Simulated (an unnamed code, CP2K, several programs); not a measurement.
Energy against volume for Li4NCl (R-3m) from a database structure, at fixed shape and fractional coordinates, computed by several methods (PBE and r2SCAN, where shown, with plane waves in the unnamed code); the cell shown is that of r2SCAN. With free coordinates or axes held, a curve is too stiff, and on another method's shape its minimum isn't the method's own volume. Space group R-3m (No. 166), trigonal; conventional cell a = 3.625 Å, c = 19.711 Å, 12.46 Å³ an atom. Li has 1 N at 1.90 Å and 3 Cl at 2.51 Å; Li has 3 N at 2.10 Å and 3 Li at 2.14 Å; N has 8 Li at 1.90–2.10 Å; Cl has 6 Li at 2.51 Å. Calculated for a static, non-magnetic cell. Energies count from each curve's lowest point; fits are third-order Birch-Murnaghan.

```
Li N Cl
1.0
     1.81239    1.04639    6.57017
    -1.81239    1.04639    6.57017
     0.00000   -2.09277    6.57017
Li N Cl
4 1 1
Direct
  0.90337 0.90337 0.90337
  0.09663 0.09663 0.09663
  0.65573 0.65573 0.65573
  0.34427 0.34427 0.34427
  0.00000 0.00000 0.00000
  0.50000 0.50000 0.50000
```

PBE/SZV (CP2K), on the shape of the cell shown:
```csv
V (Å³/atom),E (meV/atom)
10.965,200.89
11.712,117.70
12.460,60.51
13.208,22.95
13.955,0.00
```
The lowest point is an end point, so the minimum isn't bracketed.

Problem. r2SCAN, on the shape of its own relaxed cell, gives

| V (Å³/atom) | E (meV/atom) |
| --- | --- |
| 11.712 | 7.39 |
| 12.086 | 1.76 |
| 12.460 | 0.00 |
| 12.834 | 1.57 |
| 13.208 | 6.02 |

What equilibrium volume and bulk modulus follow?

Solution. V₀ = 12.46 Å³ an atom and B₀ = 48 GPa.

PBE/DZVP (CP2K), on the shape of the cell shown:

| V (Å³/atom) | E (meV/atom) |
| --- | --- |
| 10.965 | 53.40 |
| 11.712 | 18.10 |
| 12.460 | 1.85 |
| 13.208 | 0.00 |
| 13.955 | 9.03 |

V₀ = 12.94 Å³ an atom and B₀ = 44 GPa.

PBE, on the shape of its own relaxed cell:

| V (Å³/atom) | E (meV/atom) |
| --- | --- |
| 11.962 | 7.25 |
| 12.344 | 1.78 |
| 12.726 | 0.00 |
| 13.107 | 1.41 |
| 13.489 | 5.57 |

V₀ = 12.74 Å³ an atom and B₀ = 44 GPa.

light PBE (260 eV, its own mesh), on the shape of the cell shown:

| V (Å³/atom) | E (meV/atom) |
| --- | --- |
| 11.463 | 20.38 |
| 11.962 | 8.62 |
| 12.460 | 2.93 |
| 12.958 | 0.00 |
| 13.457 | 5.74 |
| 13.955 | 13.28 |

The points scatter about a smooth fit, as a low cutoff and a light mesh can make them, so no fit is quoted.

Wall times with 6 atoms in the input, where recorded: PBE single point in the unnamed code (11 runs), 0.54 to 1.5 s each; r2SCAN single point in the unnamed code (5 runs), 3.7 to 4 s each. They ran on 2 threads of Arm Neoverse V1. The times give a sense of scale, and aren't a controlled comparison. The hosts were shared, so the times are rough. The unnamed code was a development build.
